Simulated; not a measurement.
Structure from Materials Project entry mp-2199 (possibly hypothetical), not relaxed further.

Fe$_{3}$Si: DFT, r2SCAN, PAW with the program's default frozen-core files, scalar-relativistic.

Command: `dft run input.yaml --threads 1 --pin off --max-ram 6144MiB --backend cpu --events-out ev --progress --plain --runs-dir out` The run took 56 s on 1 thread of AMD EPYC 9R45 96-Core Processor (Zen 5), on a shared host, peak memory 0.65 GiB.

```yaml
crystal:
  lattice:
    - [0.0, 2.8136942723, 2.8136942723]
    - [2.8136942723, 0.0, 2.8136942723]
    - [2.8136942723, 2.8136942723, 0.0]
  atoms:
    - { symbol: Fe, position: [0.75, 0.75, 0.75], spin: 3.0 }
    - { symbol: Fe, position: [0.25, 0.25, 0.25], spin: 3.0 }
    - { symbol: Fe, position: [0.5, 0.5, 0.5], spin: 3.0 }
    - { symbol: Si, position: [0.0, 0.0, 0.0] }
magnetization:
  spin_polarized: true
kpoints:
  mp_grid: { grid: [11, 11, 11] }
  band_path:
    path:
      - [0.0, 0.0, 0.0]
      - [0.5, 0.0, 0.5]
      - [0.625, 0.25, 0.625]
      - [0.375, 0.375, 0.75]
      - [0.0, 0.0, 0.0]
      - [0.5, 0.5, 0.5]
      - [0.5, 0.25, 0.75]
      - [0.5, 0.0, 0.5]
    npoints: 14
scf:
  occupations: { method: fermi_dirac, width: 0.08 }
hamiltonian:
  xc: r2scan
  pseudopotentials: { kind: paw }
output:
  forces: true
  stress: true
  eigenvalues: true
  efg: { contact_densities: true }
  populations: true
  bader: true
  dos: { projected: true, de: 0.2, e_range: [-14, 8] }
  write_density: true
  write_potential: true
  elf: true
  volumetric_format: npy
```

Output:

```
Engine: dft
Pseudopotentials: kind: paw
Pseudopotential: Fe, paw, valence charge 16, recommended cutoff 500 eV (meta_gga)
Pseudopotential: Si, paw, valence charge 4, recommended cutoff 500 eV (meta_gga)
Functional definition: r2SCAN
  parameter k0 = 0.174
  parameter k1 = 0.065
  parameter a1 = 4.9479
  exchange = r2scan_x(k0 = k0, k1 = k1, a1 = a1)
  correlation = r2scan_c
Crystal: 4 atoms, lattice volume = 44.551 Å³
Basis set: ecut = 500 eV, 1139 PW (Γ), exchange–correlation on 120×120×120 points (64 copies of the dense FFT grid, shifted against one another)
Bands: 37, of which v1, the nominal top of the filled ones, is band 26 counted from 1 (25 counted from 0)
Symmetry: 48 space group operations
Space group: Fm-3m (ITA 225), of the structure as read, at distance tolerance 3.5e-5 Å
Magnetic group: BNS 225.116 (UNI 1618), of the structure as read, at distance tolerance 3.5e-5 Å
k-points: 56 of 1331
Non-local potential: Fe, projectors of the file, l = 0: 3, l = 1: 2, l = 2: 3, l = 3: 1
Non-local potential: Si, projectors of the file, l = 0: 2, l = 1: 2, l = 2: 2
PAW form: soft (Blöchl's): semilocal exchange-correlation on the pseudo side does not see the compensation charge
PAW frozen core: Fe, regenerated for the run's functional (the file was generated under x = pbe(κ = 0.804, μ = 0.2195149727645171), c = pbe(β = 0.06672455060314922))
PAW frozen core: Si, regenerated for the run's functional (the file was generated under x = pbe(κ = 0.804, μ = 0.2195149727645171), c = pbe(β = 0.06672455060314922))
PAW one-centre angular grid: Fe, 590 points (default); XC on 160 Gauss nodes
PAW one-centre angular grid: Si, 302 points (default); XC on 160 Gauss nodes
Initial density: superposition of atomic densities (chi_scale 0.1, normalization cell)
Starting moments: Σ|m| = 9 μB on 3 of 4 sites
Initial wavefunctions: pseudopotential atomic-orbital guess
Functional: x = r2scan, c = r2scan; τ floored in thin density (d = 2e-4 eV/Å³)
SCF iter   1: F=—  HF=-14095.136916 eV  |F-HF|=—  |Δ(HF+E_count)|=         —  Δρ=5.84e-2 (↑4.10e-2 ↓5.84e-2)  dr2=2.47e0  dr2_τ=2.64e-2  dr2_m=1.93e-1  M=7.829 μB ∫|m|=8.273 μB  β_m=1.00  ethr=3.10e-3  ⟨swp⟩=5.7  Hψ=15421  notcnv=0
Mixer restart at iter 1: flushing history
preconditioner: auto → Kerker (q_TF=auto, 2.800 Å⁻¹)  [metal: Δε(μ)=0.011 eV  Ē_g=8.960 eV  σ=0.080 eV  W_gap=0.03  n_scr=14 (ndim 8)  ℏωp=29.4 eV  f_vac=0.000  D(μ)=2.89/eV (n_scr^D=26)]
spin=Collinear: Kerker preconditioning applied to the charge; magnetization (m = ρ↑ − ρ↓) channel mixes plain (no charge-response kernel on spin).
SCF iter   2: F=—  HF=-14095.306172 eV  |F-HF|=—  |Δ(HF+E_count)|=   1.69e-1  Δρ=2.23e-2 (↑1.20e-2 ↓2.23e-2)  dr2=3.54e-1  dr2_τ=8.15e-3  dr2_m=2.23e-2  M=7.581 μB ∫|m|=8.334 μB  β_m=1.00  ethr=3.10e-3  ⟨swp⟩=2.9  Hψ=8129  notcnv=0  defer=280  κ⁻¹=1.0e0(r=1)
SCF iter   3: F=—  HF=-14096.222431 eV  |F-HF|=—  |Δ(HF+E_count)|=   9.16e-1  Δρ=1.20e-2 (↑9.82e-3 ↓1.20e-2)  dr2=1.98e-1  dr2_τ=8.55e-4  dr2_m=5.78e-3  M=7.391 μB ∫|m|=8.262 μB  β_m=1.00  ethr=6.80e-4  ⟨swp⟩=2.3  Hψ=5853  notcnv=0  defer=280  κ⁻¹=4.1e-2(r=2)
SCF iter   4: F=—  HF=-14096.744299 eV  |F-HF|=—  |Δ(HF+E_count)|=         —  Δρ=2.09e-2 (↑1.54e-2 ↓2.09e-2)  dr2=1.85e-1  dr2_τ=2.22e-3  dr2_m=1.03e-1  M=7.005 μB ∫|m|=7.881 μB  β_m=1.00  ethr=3.81e-4  ⟨swp⟩=2.2  Hψ=5095  notcnv=0  defer=280
Mixer restart at iter 4: flushing history
SCF iter   5: F=—  HF=-14097.014953 eV  |F-HF|=—  |Δ(HF+E_count)|=         —  Δρ=1.36e-2 (↑8.05e-3 ↓1.36e-2)  dr2=2.28e-1  dr2_τ=8.72e-4  dr2_m=1.46e-2  M=6.846 μB ∫|m|=7.747 μB  β_m=1.00  ethr=3.55e-4  ⟨swp⟩=2.1  Hψ=5163  notcnv=0  defer=282
Mixer restart at iter 5: flushing history
SCF iter   6: F=—  HF=-14097.265681 eV  |F-HF|=—  |Δ(HF+E_count)|=   2.51e-1  Δρ=9.99e-3 (↑6.78e-3 ↓9.99e-3)  dr2=1.68e-1  dr2_τ=4.00e-4  dr2_m=4.58e-3  M=6.779 μB ∫|m|=7.677 μB  β_m=1.00  ethr=3.55e-4  ⟨swp⟩=2.0  Hψ=5329  notcnv=0  defer=277  κ⁻¹=1.0e0(r=1)
SCF iter   7: F=—  HF=-14097.560929 eV  |F-HF|=—  |Δ(HF+E_count)|=   2.95e-1  Δρ=3.56e-3 (↑3.56e-3 ↓3.33e-3)  dr2=2.27e-2  dr2_τ=2.16e-4  dr2_m=6.87e-4  M=6.581 μB ∫|m|=7.445 μB  β_m=1.00  ethr=3.22e-4  ⟨swp⟩=3.0  Hψ=7791  notcnv=0  defer=271  κ⁻¹=1.1e-2(r=2)
SCF iter   8: F=—  HF=-14097.519065 eV  |F-HF|=—  |Δ(HF+E_count)|=   4.19e-2  Δρ=2.39e-3 (↑2.37e-3 ↓2.39e-3)  dr2=4.37e-3  dr2_τ=8.72e-5  dr2_m=7.41e-6  M=6.544 μB ∫|m|=7.391 μB  β_m=1.00  ethr=4.37e-5  ⟨swp⟩=2.1  Hψ=8679  notcnv=0  defer=246  κ⁻¹=3.8e-3(r=3)
SCF iter   9: F=—  HF=-14097.573110 eV  |F-HF|=—  |Δ(HF+E_count)|=   5.40e-2  Δρ=1.68e-3 (↑1.21e-3 ↓1.68e-3)  dr2=1.49e-3  dr2_τ=3.03e-5  dr2_m=7.46e-5  M=6.578 μB ∫|m|=7.429 μB  β_m=1.00  ethr=8.40e-6  ⟨swp⟩=2.0  Hψ=7574  notcnv=0  defer=246  κ⁻¹=1.6e-3(r=4)
SCF iter  10: F=—  HF=-14097.581969 eV  |F-HF|=—  |Δ(HF+E_count)|=   8.86e-3  Δρ=1.03e-3 (↑1.03e-3 ↓1.00e-3)  dr2=9.51e-4  dr2_τ=1.36e-5  dr2_m=7.81e-7  M=6.594 μB ∫|m|=7.446 μB  β_m=1.00  ethr=2.86e-6  ⟨swp⟩=2.5  Hψ=7845  notcnv=0  defer=246  κ⁻¹=5.8e-4(r=5)
SCF iter  11: F=—  HF=-14097.583577 eV  |F-HF|=—  |Δ(HF+E_count)|=   1.61e-3  Δρ=3.52e-4 (↑3.30e-4 ↓3.52e-4)  dr2=9.50e-5  dr2_τ=4.77e-6  dr2_m=6.01e-6  M=6.603 μB ∫|m|=7.454 μB  β_m=1.00  ethr=1.83e-6  ⟨swp⟩=2.1  Hψ=6459  notcnv=0  defer=246  κ⁻¹=1.6e-4(r=6)
SCF iter  12: F=—  HF=-14097.583701 eV  |F-HF|=—  |Δ(HF+E_count)|=   1.24e-4  Δρ=1.74e-4 (↑1.30e-4 ↓1.74e-4)  dr2=1.89e-5  dr2_τ=4.35e-7  dr2_m=4.12e-7  M=6.605 μB ∫|m|=7.455 μB  β_m=1.00  ethr=1.83e-7  ⟨swp⟩=2.0  Hψ=6885  notcnv=0  defer=246  κ⁻¹=3.7e-5(r=7)
SCF iter  13: F=—  HF=-14097.583705 eV  |F-HF|=—  |Δ(HF+E_count)|=   4.46e-6  Δρ=1.14e-4 (↑1.05e-4 ↓1.14e-4)  dr2=1.01e-5  dr2_τ=1.42e-7  dr2_m=2.95e-8  M=6.605 μB ∫|m|=7.455 μB  β_m=1.00  ethr=3.63e-8  ⟨swp⟩=1.0  Hψ=4152  notcnv=0  defer=246  κ⁻¹=7.6e-6(r=8)
SCF iter  14: F=—  HF=-14097.583711 eV  |F-HF|=—  |Δ(HF+E_count)|=   5.83e-6  Δρ=3.88e-5 (↑3.43e-5 ↓3.88e-5)  dr2=1.47e-6  dr2_τ=1.34e-8  dr2_m=1.03e-7  M=6.604 μB ∫|m|=7.455 μB  β_m=1.00  ethr=1.95e-8  ⟨swp⟩=2.0  Hψ=7062  notcnv=0  defer=246  κ⁻¹=1.2e-6(r=8)
SCF iter  15: F=—  HF=-14097.583712 eV  |F-HF|=—  |Δ(HF+E_count)|=   1.02e-6  Δρ=1.97e-5 (↑1.97e-5 ↓1.69e-5)  dr2=2.18e-7  dr2_τ=2.85e-9  dr2_m=5.46e-9  M=6.605 μB ∫|m|=7.455 μB  β_m=1.00  ethr=2.83e-9  ⟨swp⟩=2.0  Hψ=6439  notcnv=0  defer=246  κ⁻¹=2.4e-6(r=8)
SCF iter  16: F=—  HF=-14097.583712 eV  |F-HF|=—  |Δ(HF+E_count)|=   3.27e-7  Δρ=1.15e-5 (↑1.15e-5 ↓9.75e-6)  dr2=6.14e-8  dr2_τ=1.69e-9  dr2_m=1.16e-9  M=6.605 μB ∫|m|=7.455 μB  β_m=1.00  ethr=4.20e-10  ⟨swp⟩=2.0  Hψ=7055  notcnv=0  defer=246  κ⁻¹=2.9e-6(r=8)
SCF iter  17: F=—  HF=-14097.583713 eV  |F-HF|=—  |Δ(HF+E_count)|=   2.26e-7  Δρ=4.11e-6 (↑2.78e-6 ↓4.11e-6)  dr2=6.05e-9  dr2_τ=2.98e-10  dr2_m=1.34e-9  M=6.605 μB ∫|m|=7.455 μB  β_m=1.00  ethr=1.18e-10  ⟨swp⟩=2.1  Hψ=7148  notcnv=0  defer=246  κ⁻¹=2.7e-6(r=8)
SCF iter  18: F=-14097.583713 eV  HF=-14097.583713 eV  |F-HF|=2.21e-8  |Δ(HF+E_count)|=   3.15e-8  Δρ=5.52e-6 (↑3.04e-6 ↓5.52e-6)  dr2=3.67e-8  dr2_τ=1.07e-10  dr2_m=8.41e-10  M=6.605 μB ∫|m|=7.455 μB  ethr=1.16e-11  ⟨swp⟩=10.2  Hψ=26079  notcnv=0
SCF 1 converged in 18 iterations: F = -14097.583713 eV  dr2 = 3.67e-8
  greatest PAW one-centre occupation: 1.005 electrons in one spin orbital (limit 2), on the Fe atom at site 2 (counted from 0), in its partial waves of l = 1
this state was not tested for a lower state beside it, because the mixer in use, unlike msr1, does not test its closes by its own steps (another_mixer; see scf.mixing.algorithm and scf.lower_state_search)
NSCF: frozen V_eff on 99 k-points
SCF converged after 18 iterations
Magnetization: 6.6051 μB (29.3025 up, 22.6975 down)
Absolute magnetization: 7.4563 μB (∫|ρ↑−ρ↓|, with the PAW one-centre terms)
Spin contamination: 0.2184 ħ² per cell (⟨S²⟩ above its minimum at these occupations)
Per-site moments (μB) at R_I (Å): [(2.1639620219510203, 1.0051514212965098), (2.163962021951022, 1.00515142129651), (2.6527540722873812, 1.00515142129651), (-0.09300846227231242, 1.0051514212965098)]
Free energy (F): -14097.583713 eV
Harris-Foulkes:  -14097.583713 eV  (|F-HF|=2.21e-8)
Internal energy: -14097.525179 eV  (E = F + TS)
E sigma→0 (E₀):  -14097.554446 eV
Entropy (-TS):   -0.058534 eV (-14.633 meV/atom)
Fermi energy:    17.966814 eV
--- Per-component energies (eV) ---
  E_band       = -690.469922
  E_kinetic    = 1101.527251
  E_local      = -7070.146436  (includes V_loc(G=0)·N_el)
  E_nonlocal   = 688.619806
  E_hartree    = 3038.453530
  E_xc         = -394.733987
  E_vxc        = -559.945098  (∫ρ·V_xc dr)
  E_paw        = -4655.756441  (= ΣΔE_a)
  E_vpaw       = -966.283634  (= ΣTr[D̂ρ^β])
  E_aug_tail   = 0.000803  (compensation charges beyond the density's cutoff)
  E_vtau       = 38.852900  (kinetic-family band-sum trace: ∫τ·v_τ [+ j·A + Jᵃ·Aᵃ] dr)
  E_ewald      = -6804.544846
  E_core_change = -0.944858  (= ΣΔE_core)
  E_smearing   = -0.058534  (= −TS)
  E_closure    = 0.000000  (closes the sum)
  Σ components = -14097.583713   (vs F -14097.583713, Δ=0.00e0)
--- Forces (eV/Å), atoms counted from 1 ---
  atom   1  Fe    -0.00000000     0.00000000    -0.00000000
  atom   2  Fe     0.00000000     0.00000000     0.00000000
  atom   3  Fe     0.00000000    -0.00000000    -0.00000000
  atom   4  Si    -0.00000000     0.00000000    -0.00000000
  max |Σ_I F_I| component: 1.85e-17 eV/Å
--- Stress (GPa, compression-positive) ---
       -0.270323       0.000000       0.000000
        0.000000      -0.270323       0.000000
       -0.000000      -0.000000      -0.270323
  P = ⅓ Tr σ = -0.2703 GPa (-2.703 kbar)
--- PAW observables at the nuclei: V_zz in 10²¹ V/m², potentials from the cell's mean, atoms counted from 1 ---
  atom   1  Fe V_zz =    -0.000000   η = 0.0000   by run symmetry: forbidden
            electrostatic potential = -3212.804415 V   contact ρ = 100473.387007 e/Å³   contact ρ_s (e/Å³): all electrons -2.319252, valence +3.292837
  atom   2  Fe V_zz =    -0.000000   η = 0.0000   by run symmetry: forbidden
            electrostatic potential = -3212.804415 V   contact ρ = 100473.387007 e/Å³   contact ρ_s (e/Å³): all electrons -2.319252, valence +3.292837
  atom   3  Fe V_zz =    +0.000000   η = 0.0000   by run symmetry: forbidden
            electrostatic potential = -3212.724444 V   contact ρ = 100476.001823 e/Å³   contact ρ_s (e/Å³): all electrons -4.172803, valence +2.891062
  atom   4  Si V_zz =    -0.000000   η = 0.0000   by run symmetry: forbidden
            electrostatic potential = -1368.164863 V   contact ρ = 12786.032372 e/Å³   contact ρ_s (e/Å³): all electrons +0.164072, valence +0.184698
--- Band table (eV; the first three rows and the last of 112) ---
  k-point 0 ↑: bands = ["-74.3372", "-73.7607", "-73.7477", "-39.0613", "-39.0613", "-39.0613", "-38.5071", "-38.5071", "-38.5071", "-38.4267", "-38.4267", "-38.4267", "5.8340", "12.7185", "12.7185", "12.9426", "12.9426", "12.9426", "14.3260", "14.3260", "14.3260", "15.9962", "15.9962", "16.4003", "16.4003", "16.4003", "16.6277", "16.6277", "21.8792", "21.8792", "21.8792", "21.9252", "23.3352", "23.3352", "23.3352", "27.1087", "27.1087"]
  k-point 1 ↑: bands = ["-74.3369", "-73.7607", "-73.7481", "-39.0622", "-39.0622", "-39.0615", "-38.5053", "-38.5053", "-38.5034", "-38.4307", "-38.4277", "-38.4277", "5.9532", "12.6094", "12.6094", "12.8436", "13.1354", "13.1354", "14.3124", "14.3128", "14.3128", "15.9827", "15.9827", "16.2586", "16.2859", "16.2859", "16.6745", "16.6745", "20.9661", "21.7477", "21.7477", "22.3411", "23.4641", "23.4641", "23.4806", "26.7521", "26.7521"]
  k-point 2 ↑: bands = ["-74.3361", "-73.7604", "-73.7491", "-39.0644", "-39.0644", "-39.0617", "-38.5001", "-38.5001", "-38.4935", "-38.4414", "-38.4307", "-38.4307", "6.3021", "12.5141", "12.5141", "12.5599", "13.4603", "13.4603", "14.2040", "14.2857", "14.2857", "15.9135", "15.9135", "15.9770", "16.0984", "16.0984", "16.7029", "16.7029", "19.8055", "21.5131", "21.5131", "22.1093", "23.5036", "23.5036", "24.3312", "26.5520", "26.5520"]
  k-point 55 ↓: bands = ["-70.4702", "-70.4696", "-70.1991", "-35.3675", "-35.3009", "-35.2740", "-35.2729", "-35.1808", "-35.1774", "-34.9165", "-34.9053", "-34.8771", "8.7878", "11.8669", "12.0210", "13.2259", "15.2227", "16.2857", "16.3060", "16.6426", "17.2853", "17.3459", "17.4044", "18.2569", "19.3537", "19.4084", "19.8122", "19.9843", "20.1640", "20.4751", "20.4938", "24.6990", "26.1674", "26.5041", "26.8844", "30.2688", "30.8307"]
--- Löwdin populations: 4 sites ---
  site symbol       q [e]    m [muB]
     0     Fe     15.6381     2.1858
     1     Fe     15.6381     2.1858
     2     Fe     15.5395     2.6729
     3     Si      4.5174    -0.2018
  spilling = 0.012826 (of n_electrons = 52.000000)
--- Bader charges: 4 sites ---
  site symbol  charge [e]  shift [e]    m [muB]
     0     Fe     -0.0362     0.0012     2.1103
     1     Fe     -0.0362     0.0012     2.1103
     2     Fe      0.2221     0.0002     2.6115
     3     Si     -0.1496     0.0023    -0.2270
  estimated error of the sums over rays = 4.5e-4 e
```

populations.tsv:

```
# site	symbol	l	j	q_up	q_dn
# orbitals = lowdin
# n_electrons = 52.000000
# spilling = 0.012826
0	Fe	0_3S	-	0.988001	0.988718
0	Fe	0_4S	-	0.311142	0.325920
0	Fe	1_3P	-	2.997066	2.997265
0	Fe	2_3D	-	4.615736	2.414260
1	Fe	0_3S	-	0.988001	0.988718
1	Fe	0_4S	-	0.311142	0.325920
1	Fe	1_3P	-	2.997066	2.997265
1	Fe	2_3D	-	4.615736	2.414260
2	Fe	0_3S	-	0.990218	0.990761
2	Fe	0_4S	-	0.350912	0.398381
2	Fe	1_3P	-	2.997842	2.997259
2	Fe	2_3D	-	4.767199	2.046900
3	Si	0_3S	-	0.656155	0.653626
3	Si	1_3P	-	1.501595	1.705974
```

bader_charges.tsv:

```
# site	symbol	x_ang	y_ang	z_ang	partial_charge_e	electrons	volume_ang3	relative_density_drop	shared_charge_e	partial_wave_shift_e	spin_moment_mub
# quadrature_error_electrons = 4.5e-4
0	Fe	4.2205	4.2205	4.2205	-0.03625	26.03625	10.85	-	-0.03625	0.00122	2.11029
1	Fe	1.4068	1.4068	1.4068	-0.03623	26.03623	10.85	-	-0.03623	0.00122	2.11029
2	Fe	2.8137	2.8137	2.8137	0.22208	25.77792	10.29	-	0.22208	0.00017	2.61149
3	Si	0.0000	0.0000	0.0000	-0.14961	14.14961	12.57	-	-0.14961	0.00227	-0.22699
```

Other magnetic orders may lie lower; this is the state that the run reached.
